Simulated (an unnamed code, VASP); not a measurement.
# B27SbP26 (Sb_P) in two plane-wave programs, part 2 of 2

Wanted: the spread between two codes on one cell, functional and k mesh. Of the first pair: The cell is taken from a series of runs on this material, whose earlier steps may have relaxed, scaled, displaced or heated it; both programs get it as it stands.

VASP 6.6.1 and the unnamed code.

So far. Step 2 (VASP: single point, r2SCAN, pair 1): The run ends at a pressure of 2.61 GPa, with forces up to 0.40 eV/Å.

### Step 4. Differences

Known differences besides the potentials themselves: VASP keeps PBE cores, the unnamed code makes them for the functional; fixed occupations in the unnamed code, narrow Gaussian smearing in VASP; the data sets hold 226 valence electrons in the unnamed code (on its PAW soft_1 files) and 216 in VASP; the cutoff is 500 eV in the unnamed code and 460 eV in VASP (PREC = Accurate, projectors in real space). Total energies have different zeros and are not compared.

Both answers:

```csv
quantity,unnamed code,VASP,difference
gap on the k mesh (eV),1.745,1.771,-0.027
```

Forces on 10 of the 54 atoms, those with the largest forces and the largest differences (eV/Å; atoms numbered as in POSCAR):

```csv
atom,"unnamed code x, y, z","VASP x, y, z"
B9,"0.038, 0.158, 0.298","0.098, 0.099, 0.238"
B10,"0.349, 0.020, 0.130","0.353, 0.021, 0.130"
B15,"0.310, -0.095, 0.325","0.252, -0.038, 0.267"
B17,"0.282, 0.155, 0.052","0.221, 0.094, 0.112"
B18,"0.111, 0.026, 0.119","0.175, 0.092, 0.184"
B21,"0.120, 0.022, 0.363","0.120, 0.022, 0.367"
P30,"-0.341, 0.043, -0.174","-0.356, 0.035, -0.171"
P33,"-0.347, -0.077, -0.050","-0.362, -0.077, -0.056"
P37,"-0.166, 0.044, -0.357","-0.162, 0.037, -0.368"
P52,"-0.039, -0.081, -0.362","-0.044, -0.079, -0.376"
```

The forces differ by 17 meV/Å r.m.s., which is 14.3 % of the r.m.s. force of 0.120 eV/Å (both taken over all components). A gap on the mesh is an upper bound, since the band edges may lie between its points.

### Step 5. The unnamed code: relaxation, r2SCAN

The two programs are compared at the cell with which this relaxation starts, whose forces are those of its first step.

The structure compared here is the start of the unnamed-code relaxation; VASP solves that cell, so the two are compared at the walk's first step.

Contents of input.yaml:

```yaml
crystal:
  lattice:
    - [0.0, 2.26818541, 2.26818541]
    - [2.26818541, 0.0, 2.26818541]
    - [2.26818541, 2.26818541, 0.0]
  atoms:
    - { symbol: B, position: [0.0, 0.0, 0.0] }
    - { symbol: P, position: [0.75, 0.75, 0.75] }
  supercell: [3, 3, 3]
  defects: [{ substitution: { at: 9, symbol: Sb } }]
basis:
  ecutwfc: 500
  xc_grid: 2
hamiltonian:
  xc: r2scan
  pseudopotentials: { kind: paw, paw: { folder: soft_1 } }
kpoints:
  mp_grid: { grid: [2, 2, 2], shift: [0.5, 0.5, 0.5] }
scf:
  occupations: { method: fixed }
  max_iter: 80
output:
  forces: true
  charged_corrections: { epsilon: 9.31, static_epsilon: 9.42 }
relax:
  f_tol: 0.02
  max_steps: 80
  random_displacement: { amplitude: 0.05, seed: 7623 }
checkpoint:
  write: "../q0.relax.run"
  compress: false
  write_wavefunctions: true
  write_every: 100000
```

Launch:

```
$ dft run input.yaml --threads 4 --pin off --max-ram 7536MiB --backend cpu --events-out ev --progress --plain --runs-dir out
```

Numbers of over 12 decimals in the logs are rounded to 6 here.

The program printed:

```text
[...]
Crystal: 54 atoms, lattice volume = 630.129 Å³
Basis set: ecut = 500 eV, 16049 PW (Γ), exchange–correlation on 144×144×144 points (8 copies of the dense FFT grid, shifted against one another)
Bands: 167, of which v1, the nominal top of the filled ones, is band 113 counted from 1 (112 counted from 0)
Symmetry: 1 space group operations
k-points: 4 of 8 (time reversal used)
[...]
- { symbol: P, position: [0.250498, 0.919420, 0.584246] }
[...]
- { symbol: P, position: [0.249550, 0.917357, 0.916878] }
[...]
- { symbol: B, position: [0.665887, 0.334094, 0.667236] }
    - { symbol: P, position: [0.912804, 0.584768, 0.918812] }
    - { symbol: B, position: [0.666790, 0.667022, 0.000467845] }
    - { symbol: P, position: [0.916246, 0.917470, 0.249985] }
    - { symbol: B, position: [0.665892, 0.667740, 0.333576] }
    - { symbol: P, position: [0.912732, 0.919389, 0.584247] }
    - { symbol: B, position: [0.666767, 0.667038, 0.666510] }
    - { symbol: P, position: [0.916239, 0.917464, 0.916940] }
```

Run time: 2.3 min. Hardware: 4 threads of Arm Neoverse V1, shared host; peak memory 3.1 GiB.

### Step 6. VASP: single point, r2SCAN, start cell, pair 2

The same cell, functional and mesh now go to VASP, with its own data sets.

Contents of INCAR:

```
SYSTEM = B27SbP26
PREC = Accurate
ENCUT = 460
EDIFF = 1E-06
NELM = 120
ISMEAR = 0
SIGMA = 0.01
LREAL = Auto
ALGO = Normal
METAGGA = R2SCAN
LASPH = .TRUE.
NBANDS = 152
LORBIT = 11
LWAVE = .FALSE.
LCHARG = .FALSE.
ISIF = 2
ISYM = 0
GGA_COMPAT = .FALSE.
EFERMI = MIDGAP
LMIXTAU = .TRUE.
KPAR = 4
```

Contents of POSCAR:

```
B27SbP26
1.0
    0.0000000000      6.8045562257      6.8045562257
    6.8045562257      0.0000000000      6.8045562257
    6.8045562257      6.8045562257      0.0000000000
B P Sb
27 26 1
Direct
    0.0048539536      0.0010628173      0.9994705018
    0.0013831174      0.9963398789      0.3302238126
    0.0030830813      0.0041409019      0.6622649370
    0.0051455229      0.3351480867      0.9965436394
    0.9988431281      0.3291310889      0.3392250609
    0.9979544588      0.3384376473      0.6620487583
    0.0058350609      0.6638837053      0.0004160448
    0.9991934816      0.6703886115      0.3360732022
    0.0023867096      0.6668732463      0.6606322809
    0.3362494076      0.9993217780      0.9942698688
    0.3297677946      0.9990439494      0.3394764366
    0.3338596853      0.0053677270      0.6617787921
    0.3317527882      0.3296884360      0.9991086120
    0.3368936083      0.3288435610      0.3370173490
    0.3322498816      0.3291231530      0.6725602447
    0.3321926405      0.6729308052      0.9970336787
    0.3367384182      0.6701852918      0.3281324198
    0.3352378060      0.6618148709      0.6714932390
    0.6645952873      0.9950788855      0.0027757872
    0.6664637413      0.9975212197      0.3393758422
    0.6672175744      0.9969747476      0.6724577398
    0.6703445969      0.3275322337      0.0025715858
    0.6708226589      0.3363751322      0.3306189890
    0.6647249798      0.3391750209      0.6626559250
    0.6652172970      0.6630450760      0.9989354927
    0.6673025175      0.6723578068      0.3294002468
    0.6606056811      0.6693011783      0.6698707967
    0.2471207444      0.2458423363      0.2521661873
    0.2526959794      0.2545128503      0.5801624484
    0.2488621512      0.2554328956      0.9118773208
    0.2513949394      0.5810217256      0.2552689613
    0.2489922111      0.5827100796      0.9124196045
    0.2470698961      0.9223774177      0.2507225958
    0.2506444129      0.9223149595      0.5792186690
    0.2541178943      0.9166502992      0.9183991274
    0.5894249187      0.2465029231      0.2478994874
    0.5808040773      0.2543265046      0.5787426644
    0.5783853303      0.2481283781      0.9212500113
    0.5773757126      0.5857262939      0.2535741410
    0.5773866612      0.5838443931      0.5847102835
    0.5775310497      0.5869776614      0.9192813304
    0.5801786875      0.9226940438      0.2499027774
    0.5892045516      0.9130935647      0.5807499224
    0.5803457079      0.9211043001      0.9124542136
    0.9139859079      0.2479526135      0.2563287659
    0.9104080846      0.2521043170      0.5863502141
    0.9139625412      0.2532825717      0.9206047084
    0.9107421990      0.5872774605      0.2518200222
    0.9209565315      0.5847832493      0.5833802188
    0.9167750685      0.5892931687      0.9137928020
    0.9140234563      0.9158932329      0.2562122998
    0.9138592281      0.9188711641      0.5791032316
    0.9208144208      0.9165838731      0.9184104433
    0.2483718914      0.5780830328      0.5865257583
```

Contents of KPOINTS:

```
Points of the shifted mesh
8
Reciprocal
 0.2500000000  0.2500000000  0.2500000000 1
 0.2500000000  0.2500000000  0.7500000000 1
 0.2500000000  0.7500000000  0.2500000000 1
 0.2500000000  0.7500000000  0.7500000000 1
 0.7500000000  0.2500000000  0.2500000000 1
 0.7500000000  0.2500000000  0.7500000000 1
 0.7500000000  0.7500000000  0.2500000000 1
 0.7500000000  0.7500000000  0.7500000000 1
```

The projector-augmented-wave data sets are B, P and Sb (PBE family, release 64).

Launch:

```
$ mpirun -np 8 vasp_std
```

The program printed:

```text
[banner, memory and clock lines left out]
running    8 mpi-ranks, on    1 nodes
[...]
[... a notice as in an earlier step ...]

 [... a notice as in an earlier step ...]

 LDA part: xc-table for (None), standard interpolation
 POSCAR, INCAR and KPOINTS ok, starting setup
[...]
entering main loop
       N       E                     dE             d eps       ncg     rms          rms(c)
DAV:   1     0.512781181322E+03    0.51278E+03   -0.90765E+04  2432   0.119E+03
DAV:   2    -0.464533998929E+03   -0.97732E+03   -0.91982E+03  2944   0.215E+02
DAV:   3    -0.527843202492E+03   -0.63309E+02   -0.62369E+02  3008   0.527E+01
DAV:   4    -0.529196860896E+03   -0.13537E+01   -0.13436E+01  3064   0.811E+00
[...]
DAV:  20    -0.478152060432E+03   -0.42318E-05   -0.39038E-06  2424   0.595E-03    0.267E-03
DAV:  21    -0.478152056527E+03    0.39051E-05   -0.14057E-06  1432   0.400E-03    0.175E-03
DAV:  22    -0.478152055843E+03    0.68347E-06   -0.28454E-07  1408   0.120E-03
   1 F= -.47815206E+03 E0= -.47815206E+03  d E =0.000000E+00
```

OUTCAR, selected parts (step 6):

```text
  Total       15.8778388     16.9713294     16.3156190     -3.0229974      1.5605018     -3.4249674
  in kB       40.3712834     43.1516125     41.4843911     -7.6863285      3.9677603     -8.7083848
  external PRESSURE =      41.6690956 kB  Pullay stress =       0.0000000 kB

 POSITION                                       TOTAL-FORCE (eV/Angst)
 -----------------------------------------------------------------------------------
      6.80819      6.83398      0.04026         0.548121     -0.024223     -0.453201
      9.02668      2.25644      6.78906         1.264210      0.024384      0.209570
      4.53460      4.52740      0.04916         0.138816     -0.022875     -0.989886
      9.06157      6.81605      2.31555         1.052600     -0.365019     -0.639378
      4.54787      9.10496      9.03628         0.344509     -0.645716      0.306507
      6.80787     11.29559      9.09356         0.190039      0.899231     -0.213265
      4.52027      0.04254      4.55714         0.630528     -0.900375     -0.271950
      6.84853      9.08590     11.36077        -0.630192      0.093567     -0.385702
      9.03309      4.51155      4.55402         4.511619     -3.085187     -3.156575
     13.56551      9.05359      9.08797         1.645113      0.211225      0.288992
      9.10804      4.55391      9.04197        -0.687205     -0.556729      0.733094
      4.53964      6.77488      2.30829        -0.011089      0.620327     -0.082911
      9.04187      9.05592      4.50081         0.796364      0.220227      0.346368
      4.53089      4.58567      4.53005        -0.411416     -0.786098      0.534120
[...]
-----------------------------------------------------------------------------------
    total drift:                               -0.003457     -0.008756     -0.005791

  FREE ENERGIE OF THE ION-ELECTRON SYSTEM (eV)
  ---------------------------------------------------
  free  energy   TOTEN  =      -478.1520558435 eV

  energy  without entropy=     -478.1520558435  energy(sigma->0) =     -478.15205584

[... 2 parts as in an earlier step ...]
```

The run ends at a pressure of 4.17 GPa, with forces up to 6.3 eV/Å.

### Step 7. Comparison

What differs besides the data sets and the points named for the pairs above, as far as they apply: the data sets hold 226 valence electrons in the unnamed code (on its PAW soft_1 files) and 216 in VASP. Total energies have different zeros and are not compared.

Forces on 7 of the 54 atoms, those with the largest forces and the largest differences (eV/Å; atoms numbered as in POSCAR):

```csv
atom,"unnamed code x, y, z","VASP x, y, z"
B9,"4.352, -2.911, -2.994","4.512, -3.085, -3.157"
B15,"-3.412, 2.096, -1.934","-3.559, 2.248, -2.085"
B17,"-1.284, -2.131, 1.373","-1.396, -2.232, 1.484"
B18,"2.489, 0.824, 2.687","2.605, 0.952, 2.803"
P32,"0.940, 1.696, 0.445","0.935, 1.684, 0.457"
P49,"0.325, -1.351, -1.451","0.332, -1.344, -1.439"
Sb54,"-0.343, -0.148, 2.459","-0.371, -0.143, 2.524"
```

The forces differ by 38 meV/Å r.m.s., which is 3.6 % of the r.m.s. force of 1.049 eV/Å (both taken over all components).

### Step 8. The unnamed code: relaxation, r2SCAN

This run makes the geometry at which the two programs are then compared.

The structure compared here is the end of the unnamed-code relaxation.

This is the run of step 5 again, met here at its other cell.

### Step 9. VASP: single point, r2SCAN, relaxed atoms in a fixed cell, pair 3

The same cell, functional and mesh now go to VASP, with its own data sets.

INCAR is that of step 6.

Contents of POSCAR:

```
B27SbP26
1.0
    0.0000000000      6.8045562300      6.8045562300
    6.8045562300      0.0000000000      6.8045562300
    6.8045562300      6.8045562300      0.0000000000
B P Sb
27 26 1
Direct
    0.9997054530      0.0007020953      0.0001728732
    0.9998295132      0.0001503424      0.3335551341
    0.9998157355      0.0001679807      0.6672151513
    0.9998518445      0.3340710209      0.9995932781
    0.9997735910      0.3340106468      0.3334829270
    0.9998183302      0.3340934317      0.6672391181
    0.9998317051      0.6677619084      0.9996226750
    0.9998253849      0.6677659583      0.3335676874
    0.9770856407      0.6749252040      0.6743272502
    0.3327680210      0.0010125719      0.0004811793
    0.3335049241      0.0001404821      0.3335719021
    0.3327432810      0.0010234563      0.6665263960
    0.3335056517      0.3340920273      0.9996019417
    0.3334982238      0.3340711740      0.3335826025
    0.3406414565      0.3112913358      0.6743742887
    0.3327723281      0.6670198291      0.0005150101
    0.3406749892      0.6749119518      0.3107171527
    0.3407371027      0.6750305965      0.6744714944
    0.6664358113      0.0007046567      0.0001648242
    0.6664355105      0.0007031338      0.3334568660
    0.6667407663      0.0010152998      0.6665032586
    0.6664470961      0.3339806958      0.0001708513
    0.6658958801      0.3340860496      0.3335518771
    0.6658866597      0.3340939707      0.6672358368
    0.6667896248      0.6670220363      0.0004678449
    0.6658921252      0.6677395544      0.3335761667
    0.6667668147      0.6670384800      0.6665102774
    0.2498362852      0.2506213684      0.2500840037
    0.2504857152      0.2471061861      0.5842418985
    0.2505259947      0.2470347462      0.9188080261
    0.2504870075      0.5847442707      0.2465839985
    0.2505024166      0.5847866540      0.9188657326
    0.2505125997      0.9193644881      0.2465052477
    0.2504981739      0.9194200759      0.5842461115
    0.2495502535      0.9173565968      0.9168776217
    0.5832055152      0.2505030792      0.2499866909
    0.5851004504      0.2470220914      0.5842638708
    0.5832006836      0.2505233052      0.9169427240
    0.5851194438      0.5847684942      0.2464798786
    0.5851355527      0.5847701670      0.5842685898
    0.5831198790      0.5838220559      0.9168580936
    0.5832052010      0.9174626599      0.2499915075
    0.5830905319      0.9173861452      0.5833026868
    0.5831047480      0.9173720322      0.9168475373
    0.9163688320      0.2506222012      0.2500786964
    0.9163525158      0.2506360012      0.5835586610
    0.9162332844      0.2505142886      0.9169418711
    0.9163703521      0.5840885857      0.2500910895
    0.9128493001      0.5847641429      0.5842285736
    0.9128043818      0.5847676770      0.9188117877
    0.9162456391      0.9174695751      0.2499852708
    0.9127320661      0.9193894365      0.5842472925
    0.9162389086      0.9174635838      0.9169396463
    0.2497996643      0.5840664286      0.5834665724
```

KPOINTS is that of step 6.

Launch:

```
$ mpirun -np 8 vasp_std
```

The program printed:

```text
[... set-up lines as in an earlier step ...]
 entering main loop
       N       E                     dE             d eps       ncg     rms          rms(c)
DAV:   1     0.508056762506E+03    0.50806E+03   -0.90790E+04  2432   0.119E+03
DAV:   2    -0.467651683717E+03   -0.97571E+03   -0.91826E+03  2944   0.215E+02
DAV:   3    -0.530791480555E+03   -0.63140E+02   -0.62209E+02  3016   0.526E+01
DAV:   4    -0.532170197710E+03   -0.13787E+01   -0.13684E+01  3096   0.819E+00
[...]
DAV:  20    -0.481254236669E+03   -0.12131E-04   -0.20647E-06  1560   0.425E-03    0.729E-03
DAV:  21    -0.481254232509E+03    0.41593E-05   -0.34722E-06  2144   0.562E-03    0.301E-03
DAV:  22    -0.481254232479E+03    0.30559E-07   -0.15774E-07  1456   0.112E-03
   1 F= -.48125423E+03 E0= -.48125423E+03  d E =0.000000E+00
```

From OUTCAR (step 9):

```text
  Total       10.3811449     10.3901576     10.3794301     -1.0783424     -1.0650325     -1.0833954
  in kB       26.3952888     26.4182047     26.3909287     -2.7418131     -2.7079711     -2.7546610
  external PRESSURE =      26.4014741 kB  Pullay stress =       0.0000000 kB

 POSITION                                       TOTAL-FORCE (eV/Angst)
 -----------------------------------------------------------------------------------
      0.00595      6.80373      6.80733         0.000655     -0.000527     -0.001647
      2.27072      9.07309      6.80442         0.002452     -0.000032      0.001050
      4.54125     11.34341      6.80445        -0.000528     -0.001528      0.000560
      9.07499     13.60534      9.07675         0.005260      0.001925     -0.000004
      4.54200      9.07222      9.07581         0.001169     -0.001090      0.000060
      6.81362     11.34359      9.07668        -0.002353     -0.002831      0.001597
     11.34581     13.60540     11.34723        -0.002127      0.001795     -0.003357
      6.81363      9.07315     11.34722        -0.003404      0.000045     -0.002713
      9.18106     11.23713     11.24120         0.064808     -0.063437     -0.068254
      0.01016      2.26761      2.27123         0.008434      0.000533      0.000053
      2.27076      4.53916      2.27031         0.002388     -0.004170     -0.000569
      4.54238      6.79959      2.27113         0.000572     -0.005951      0.001891
      9.07520      9.07121      4.54271         0.004463     -0.001511     -0.002837
      4.54309      4.53919      4.54251        -0.000132     -0.004266     -0.001126
[...]
-----------------------------------------------------------------------------------
    total drift:                               -0.014126      0.014223      0.007536

  FREE ENERGIE OF THE ION-ELECTRON SYSTEM (eV)
  ---------------------------------------------------
  free  energy   TOTEN  =      -481.2542324788 eV

  energy  without entropy=     -481.2542324788  energy(sigma->0) =     -481.25423248

[... 1 part as in an earlier step ...]

[... 1 further part left out ...]
```

The run ends at a pressure of 2.64 GPa, with forces up to 0.11 eV/Å.

### Step 10. Comparison

What differs besides the data sets and the points named for the pairs above, as far as they apply: the data sets hold 226 valence electrons in the unnamed code (on its PAW soft_1 files) and 216 in VASP. Total energies have different zeros and are not compared.

Compared:

```csv
quantity,unnamed code,VASP,difference
gap on the k mesh (eV),1.818,1.846,-0.027
```

The largest component of a force difference here is 64 meV/Å. A gap on the mesh is an upper bound, since the band edges may lie between its points.

### Step 11. Summary of results

```json
{"r.m.s. force difference (single point, r2SCAN, pair 1)": "17 meV/Å", "r.m.s. force difference (single point, r2SCAN, start cell, pair 2)": "3.6 % of the r.m.s. force", "r.m.s. force difference (single point, r2SCAN, relaxed atoms in a fixed cell, pair 3)": "18 meV/Å"}
```

**Reading.** The r.m.s. force difference is 18 meV/Å (single point, r2SCAN, relaxed atoms in a fixed cell, pair 3), beyond the 12 meV/Å picked in this series as the mark of a large difference. The data sets hold unlike numbers of valence electrons (226 in the unnamed code and 216 in VASP), so part of the differences may come from the potentials. What causes the difference of the single point, r2SCAN, pair 1 pair stays open here. What causes the difference of the single point, r2SCAN, start cell, pair 2 pair stays open here. What causes the difference of the single point, r2SCAN, relaxed atoms in a fixed cell, pair 3 pair stays open here. Such differences can come from data sets, numerical settings and the points named under the comparisons, not from the functional's error against experiment.

[Lines on the potential files, build, host, timing and source positions are cut from VASP's logs without a mark.]

[Logs are printed without paths, hosts, clocks, repeated set-up lines and the standing remarks that a program may print on its own settings, such as how far it seeks lower states.]

[Hosts, paths, dates, database ids (printed as entryN), source tags and the programs' standing remarks are cut or masked in the printed files.]

[VASP runs that did not converge can be left out without a line of their own.]
